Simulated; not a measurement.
The system is CrTe2.

```
Te Cr
1.0
     3.86326    0.00000    0.00000
    -1.93163    3.34568    0.00000
     0.00000    0.00000    6.19955
Te Cr
2 1
Direct
  0.66667 0.33333 0.74788
  0.33333 0.66667 0.25212
  0.00000 0.00000 0.50000
```

The cell is a database's computed one.

```yaml
Program: an electronic-structure code
Task: relaxation of cell and atoms
Functional: PBEsol
Dispersion: D4
Potentials_or_basis: built-in PAW
Cutoff: "420 eV (not typed: the program's choice for these potentials)"
k_mesh: 8 × 8 × 5
Occupations: fermi-dirac, width 0.05 eV
Spin: collinear spin, ferromagnetic start
Starting_moments: "[0.0, 0.0, 3.0] μB"
```

At the start: volume 26.71 Å³/atom.

How do energy, volume and symmetry change on relaxing?

It ends after 7 steps and the volume is 23.28 Å³/atom (-12.8 %); space group P-3m1 (No. 164, to 0.05 Å); moment 2.38 μB per cell.

The path:
```csv
step,energy change (eV),largest force (eV/Å),volume (Å³)
1,0.0000,0.2249,80.13
2,-0.1751,0.1427,68.88
3,-0.1809,0.1291,69.83
4,-0.1820,0.0189,70.31
5,-0.1827,0.0085,69.77
6,-0.1827,0.0002,69.84
7,-0.1807,0.0000,69.84
```

Final structure:
```cif
data_structure
_symmetry_space_group_name_H-M 'P 1'
_symmetry_Int_Tables_number 1
_cell_length_a 3.7185
_cell_length_b 3.7185
_cell_length_c 5.8327
_cell_angle_alpha 90.000
_cell_angle_beta 90.000
_cell_angle_gamma 120.000
_cell_volume 69.84
loop_
_atom_site_label
_atom_site_type_symbol
_atom_site_fract_x
_atom_site_fract_y
_atom_site_fract_z
_atom_site_occupancy
Te1 Te 0.66667 0.33333 0.76308 1
Te2 Te 0.33333 0.66667 0.23692 1
Cr1 Cr 0.00000 0.00000 0.50000 1
```

Caveat: the plane-wave basis is chosen anew once the cell has moved, so the energies of steps on either side of that aren't comparable; a cell with one magnetic atom can't hold antiferromagnetic order, which such compounds often take; the PAW data sets come from PBE, with cores solved anew for the run's functional, which leaves a small shift of forces and pressure.

The PBEsol+D4 cell relaxation behind this (3 atoms in its input) needed 21 s of wall time on 2 threads of Intel Xeon 6975P-C (Granite Rapids), with a peak memory of 0.54 GiB. The command was `dft run input.yaml --threads 2 --pin off --max-ram 5632MiB --backend cpu --events-out ev --progress --plain --runs-dir out`. The host was shared, so the time is rough. The program was a development build.
